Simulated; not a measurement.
## Sr2NCl: energy along a strain

Sr2NCl, R-3m, a = 3.889 Å, c = 20.898 Å (as given, not relaxed at this level: 0.4 GPa, forces to 0.10 eV/Å). The structure is a COD entry; whether it is the stable form wasn't checked. The program: r2SCAN, PAW, 500 eV, Γ-centred 12×12×12 mesh on 4 atoms, Gaussian smearing 0.05 eV; no spin polarisation. Cell vectors (Å): 1.944 1.123 6.966; -1.944 1.123 6.966; 0.000 -2.245 6.966. The cell is strained by x per cent times the pattern (0 0 1 0 0 0) in the order xx yy zz yz xz xy (engineering shears), with fractional coordinates held. y is the free energy over the start, V0 = 22.805 Å³/atom.

| x (%) | y (meV/atom) |
| --- | --- |
| -2.00 | ? |
| -1.50 | 3.36 |
| -1.00 | 1.84 |
| -0.50 | 0.72 |
| 0.00 | 0.00 |
| 0.50 | -0.32 |
| 1.00 | -0.25 |
| 1.50 | 0.21 |
| 1.75 | 0.59 |
| 2.00 | 1.06 |

Q: Fit y = c1 x + c2 x² + c3 x³ to the other rows, get the stiffness along the pattern, and predict the missing energy.

A: Least squares on the rows shown. y = −1.040 x + 0.7939 x² − 0.004300 x³. The clamped-ion stiffness p·C·p = 2 × 7.939 eV × 160.2 / 22.805 Å³ = 112 GPa, which is C33 in these axes (second derivative at the start, which stands under stress). At x = -2.00 the fit asked for gives 5.29 meV/atom. The run gave 5.29 meV/atom, the same to the digits shown.

Time and hardware: 10 of the runs behind this (r2SCAN single point; inputs of 4 atoms) took 46 to 67 s of wall time each (median 48 s), on one thread of Arm Neoverse V1. Launch command: `dft run input.yaml --threads 1 --pin off --max-ram 2560MiB --backend cpu --events-out ev --progress --plain --runs-dir out`. The hosts were shared with other jobs. The program was a development build.
